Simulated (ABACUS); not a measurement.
MnAu: equation of state with PBE

Crystal: MnAu.

```
Au Mn
1.0
     3.20776    0.00000    0.00000
     0.00000    3.20776    0.00000
     0.00000    0.00000    3.20776
Au Mn
1 1
Cartesian
  0.0000 0.0000 0.0000
  1.6039 1.6039 1.6039
```

The cell comes from a database or a generator and needn't be the stable form of this composition.

```
Program             : ABACUS 3.10.1
Task                : equation of state
Functional          : PBE
Potentials or basis : PseudoDojo NC SR 0.4.1 PBE standard
Cutoff              : 1361 eV
Density cutoff      : 5442 eV
Basis               : TZDP LCAO (the cutoffs set its grid)
k mesh              : 8 × 8 × 8
Occupations         : fermi-dirac, width 0.05 eV
Spin                : collinear spin, ferromagnetic start
Starting moments    : [0.0, 4.0] μB
```

The equilibrium volume is 16.75 Å³/atom. The bulk modulus is 108 GPa and the pressure derivative of the bulk modulus is 3.6.

Energy against volume, from the lowest point:
| volume (Å³/atom) | energy (meV/atom) |
| --- | --- |
| 15.513 | 34.46 |
| 15.843 | 17.88 |
| 16.173 | 6.92 |
| 16.503 | 1.06 |
| 16.834 | 0.00 |
| 17.164 | 3.05 |
| 17.494 | 10.15 |

All runs of the series together: 2 min on 4 threads of AMD EPYC 9B14 (Zen 4) (shared host).

Caveat: the atomic orbitals were generated for these runs and aren't a published set; the basis of atomic orbitals isn't converged, which shifts pressures, moduli and gaps. The run has no spin-orbit coupling, so splittings on Au are missing.
